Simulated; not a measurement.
Calculated ³⁵Cl nuclear quadrupole resonance for H8PdN2Cl6

Cell: a Materials Project structure (computed, not necessarily an observed phase), taken as it stands.

Space group Fm-3m (No. 225); a = 9.7642 Å.

| site | Wyckoff | site symmetry | x | y | z |
| --- | --- | --- | --- | --- | --- |
| H | 32f | .3m | 0.8106 | 0.8106 | 0.6894 |
| Pd | 4a | m-3m | 0.0000 | 0.0000 | 0.0000 |
| N | 8c | -43m | 0.7500 | 0.7500 | 0.7500 |
| Cl | 24e | 4m.m | 0.5000 | 0.5000 | 0.7617 |

One atom of each set is listed; the run and its k-mesh use a cell of 17 atoms with edges of 6.90, 6.90, 6.90 Å.

Method: Kohn–Sham DFT, PBE, plane waves and PAW, scalar-relativistic, 420 eV cutoff, Γ-centred 5×5×5 k-points, Fermi–Dirac smearing 0.02 eV.

³⁵Cl: I = 3/2, Q = -81.12 mb (year-2017 value). Static lattice, zero field.

Problem. At which frequencies do the ³⁵Cl NQR lines lie?

Solution. For I = 3/2 there is one line, ν = (|C_Q|/2)(1 + η²/3)^½.

```json
{"site": "Cl", "atoms": "6", "V_zz (10²¹ V/m²)": "27.5", "C_Q (MHz)": "-54.0", "η": "0.00", "line frequencies (MHz)": "27.0"}
```

Problem. And for ³⁷Cl (I = 3/2, Q = -63.93 mb) on Cl?

Solution. C_Q scales with Q to -42.6 MHz, with lines at 21.3 MHz.

An axis of threefold or higher order runs through Cl, so V_zz lies along it and η is zero.

The largest force is 0.3 eV/Å, so the atoms aren't at the calculated equilibrium and relaxing them would move these values. Without spin–orbit coupling (the program notes it for Pd) the gradients can shift by some per cent, and by up to a factor of two, as the program warns.

The run took 13 s of wall time (13 s of CPU time) and 0.54 GiB at its peak, on 1 thread of Arm Neoverse V1 (aarch64; 8 cores open to the job, memory cap 2.5 GiB, no GPU), a shared host with a load of 0.5 a core.
